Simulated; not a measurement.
## Two runs on LiGaO₂

The cell comes from COD entry 1541860, which wasn't checked; take it as a given geometry.

First run: DFT, PBE, PAW with the program's default frozen-core files, scalar-relativistic.

Command: `dft run input.yaml --threads 1 --pin off --max-ram 3072MiB --backend cpu --events-out ev --progress --plain --runs-dir out` The run took 41 s on 1 thread of Arm Neoverse V1, with other jobs on the host, peak memory 0.41 GiB.

```yaml
crystal:
  lattice:
    - [1.4556500524, 0.8404199496, 4.822]
    - [-1.4556500524, 0.8404199496, 4.822]
    - [0.0, -1.6808398992, 4.822]
  atoms:
    - { symbol: Li, position: [0.0, 0.0, 0.0] }
    - { symbol: Ga, position: [0.5, 0.5, 0.5] }
    - { symbol: O, position: [0.2417, 0.2417, 0.2417] }
    - { symbol: O, position: [0.7583, 0.7583, 0.7583] }
kpoints:
  mp_grid: { grid: [10, 10, 10] }
  band_path:
    path:
      - [0.0, 0.0, 0.0]
      - [0.5, 0.5, 0.5]
      - [0.8130823072, 0.1869176928, 0.5]
      - [0.5, -0.1869176928, 0.1869176928]
      - [0.5, 0.0, 0.0]
      - [0.0, 0.0, 0.0]
      - [0.3434588464, -0.3434588464, 0.0]
      - [0.6565411536, 0.0, 0.3434588464]
      - [0.5, 0.0, 0.5]
    npoints: 14
scf:
  occupations: { method: fermi_dirac, width: 0.03 }
hamiltonian:
  xc: pbe
  pseudopotentials: { kind: paw }
output:
  forces: true
  stress: true
  eigenvalues: true
  efg: { contact_densities: true }
  populations: true
  bader: true
  dos: { projected: true, de: 0.2, e_range: [-14, 8] }
  write_density: true
  write_potential: true
  elf: true
  volumetric_format: npy
```

Result: converged; pressure 6.08 GPa; largest force 0.290 eV/Å; gap on the k mesh 4.11 eV; 6 SCF iterations.

The input is then changed:

```diff
@@ -25,4 +25,5 @@
 scf:
   occupations: { method: fermi_dirac, width: 0.03 }
+  mixing: { preconditioner: local_kerker }
 hamiltonian:
   xc: pbe
@@ -34,9 +35,3 @@
   efg: { contact_densities: true }
   populations: true
-  bader: true
-  dos: { projected: true, de: 0.2, e_range: [-14, 8] }
-  write_density: true
-  write_potential: true
-  elf: true
-  volumetric_format: npy
```

Problem. What does the second run give?

Solution. It converged; energy at zero smearing 0.0 meV/atom from the first run; pressure 6.08 GPa; largest force 0.290 eV/Å; gap on the k mesh 4.11 eV; 6 SCF iterations.

The results part of its log:

```
SCF 1 converged in 6 iterations: F = -5125.406098 eV  dr2 = 2.01e-9
  greatest PAW one-centre occupation: 1.000 electrons in one spin orbital (limit 2), on the Li atom at site 0 (counted from 0), in its partial waves of l = 0
NSCF: frozen V_eff on 113 k-points
SCF converged after 6 iterations
Free energy (F): -5125.406098 eV
Harris-Foulkes:  -5125.406098 eV  (|F-HF|=3.54e-10)
Internal energy: -5125.406098 eV  (E = F + TS)
E sigma→0 (E₀):  -5125.406098 eV
Fermi energy:    9.536340 eV
--- Per-component energies (eV) ---
  E_band       = -94.199573
  E_kinetic    = 492.612894
  E_local      = -2722.997999  (includes V_loc(G=0)·N_el)
  E_nonlocal   = 496.656152
  E_hartree    = 1206.765177
  E_xc         = -227.756442
  E_vxc        = -261.207611  (∫ρ·V_xc dr)
  E_paw        = -2336.409572  (= ΣΔE_a)
  E_vpaw       = -512.799023  (= ΣTr[D̂ρ^β])
  E_aug_tail   = 0.004678  (compensation charges beyond the density's cutoff)
  E_ewald      = -2034.280986
  E_smearing   = -0.000000  (= −TS)
  E_closure    = -0.000000  (closes the sum)
  Σ components = -5125.406098   (vs F -5125.406098, Δ=0.00e0)
--- Forces (eV/Å), atoms counted from 1 ---
  atom   1  Li     0.00000000    -0.00000000    -0.00000000
  atom   2  Ga     0.00000000     0.00000000     0.00000000
  atom   3  O      0.00000000    -0.00000000     0.29015307
  atom   4  O      0.00000000     0.00000000    -0.29015307
  max |Σ_I F_I| component: 1.11e-16 eV/Å
--- Stress (GPa, compression-positive) ---
        6.582705       0.000000       0.000000
        0.000000       6.582705       0.000000
        0.000000       0.000000       5.086125
  P = ⅓ Tr σ = 6.0838 GPa (60.838 kbar)
--- PAW observables at the nuclei: V_zz in 10²¹ V/m², potentials from the cell's mean, atoms counted from 1 ---
  atom   1  Li V_zz =    +0.026387   η = 0.0000   by run symmetry: allowed
            electrostatic potential = -172.581042 V   contact ρ = 94.449651 e/Å³
  atom   2  Ga V_zz =    +1.539623   η = 0.0000   by run symmetry: allowed
            electrostatic potential = -4132.645567 V   contact ρ = 187383.538950 e/Å³
  atom   3  O  V_zz =    -2.041314   η = 0.0000   by run symmetry: allowed
            electrostatic potential = -624.567225 V   contact ρ = 2156.984208 e/Å³
  atom   4  O  V_zz =    -2.041314   η = 0.0000   by run symmetry: allowed
            electrostatic potential = -624.567225 V   contact ρ = 2156.984208 e/Å³
--- Band table (eV; the first three rows and the last of 116) ---
  k-point 0: bands = ["-35.3700", "-10.9094", "-9.0281", "-5.0578", "-5.0578", "-5.0006", "-4.7637", "-4.7637", "2.6411", "7.0430", "7.0430", "7.1999", "7.2580", "7.2580", "11.5371", "14.4649", "20.3154", "21.0499"]
  k-point 1: bands = ["-35.3676", "-10.7893", "-9.0352", "-5.0310", "-5.0104", "-4.9753", "-4.7682", "-4.7485", "2.6892", "6.3234", "6.8138", "6.8220", "7.2380", "7.2868", "12.1158", "15.0533", "19.9173", "20.6752"]
  k-point 2: bands = ["-35.3613", "-10.4543", "-9.0558", "-4.9741", "-4.9701", "-4.8936", "-4.7693", "-4.6273", "2.7864", "4.9667", "5.9084", "6.3893", "7.1554", "7.2340", "13.2699", "16.2452", "18.8668", "20.1960"]
  k-point 115: bands = ["-35.3699", "-10.7945", "-9.2306", "-5.0573", "-5.0573", "-4.9740", "-4.7635", "-4.7635", "3.5588", "5.6775", "6.9652", "6.9652", "7.3195", "7.3195", "12.6377", "14.8291", "20.0869", "21.8188"]
--- Löwdin populations: 4 sites ---
  site symbol       q [e]
     0     Li      2.2047
     1     Ga     12.1002
     2      O      6.7879
     3      O      6.7879
  spilling = 0.004258 (of n_electrons = 28.000000)
```
